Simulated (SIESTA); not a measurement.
Crystal: LaS.

```xyz
2
Lattice="4.1394 0.0000 0.0000 2.0697 3.5848 0.0000 2.0697 1.1949 3.3798" Properties=species:S:1:pos:R:3 pbc="T T T"
La    0.0000    0.0000    0.0000
S     4.1394    2.3899    1.6899
```

| Quantity | Value |
| --- | --- |
| Program | SIESTA 5.4.2 |
| Task | relaxation of cell and atoms |
| Functional | PBE |
| Potentials or basis | PseudoDojo 0.4 standard (PBE files) |
| Basis | DZ (energy shift 0.003 Ry; two zetas on semicore shells) |
| Grid cutoff | 800 Ry |
| Energy shift | 0.003 Ry |
| k mesh | 6 × 6 × 6 |
| Occupations | fermi-dirac, width 0.05 eV |
| Spin | no spin polarisation |

At the start: pressure 6.7 GPa; volume 25.08 Å³/atom.

Problem. How do energy, volume and symmetry change on relaxing?

Solution. Over 4 steps the energy falls by 40.1 meV/atom and the volume is 27.12 Å³/atom (+8.1 %); space group Fm-3m (No. 225, to 0.05 Å).

Step by step:
```tsv
step	energy change (eV)	largest force (eV/Å)	pressure (GPa)	volume (Å³)
1	0.0000	0.0000	6.74	50.15
2	-0.0106	0.0000	6.25	50.41
3	-0.0801	0.0000	0.16	54.11
4	-0.0801	0.0000	-0.03	54.24
```

Final structure:
```
La S
1.0
     4.24889    0.00000    0.00000
     2.12445    3.67965    0.00000
     2.12445    1.22655    3.46921
La S
1 1
Direct
  0.00000 0.00000 0.00000
  0.50000 0.50000 0.50000
```

Caveat: the basis has no polarisation orbitals; the basis of atomic orbitals isn't converged, which shifts pressures, moduli and gaps.

Run time: the PBE cell relaxation behind this (2 atoms in its input) took 78 s (wall time) on one thread of Arm Neoverse V1. Command: `siesta < LaS.fdf > LaS.out 2>&1`. The host was shared with other jobs, which can slow a run.
